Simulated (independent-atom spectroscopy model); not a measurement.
Simulated ion backscattering from a thin film (Rutherford cross sections with L'Ecuyer screening, mean atomic weights, no energy loss or resonances); ideal resolution, and atoms about as light as the ion give no peak. Conditions: 2 MeV ⁴He ions, scattering angle 170°.

Q: Which composition gives this spectrum?

| energy (keV) | relative intensity |
| --- | --- |
| 1497 | 2.5 |
| 1845 | 100.0 |

In this model the signal per atom, relative to the largest, is 0.101 for the peak at 1497, 1.00 for the peak at 1845.

A. MnAu₄
B. Mn₂Au₅
C. MnAu₃
D. Mn₂Au

A: A. Assignments: 1497 Mn, 1845 Au. Intensity over signal per atom gives Mn 2.5/0.101 ≈ 25, Au 100.0/1.00 ≈ 100, in the ratio 1 : 4.
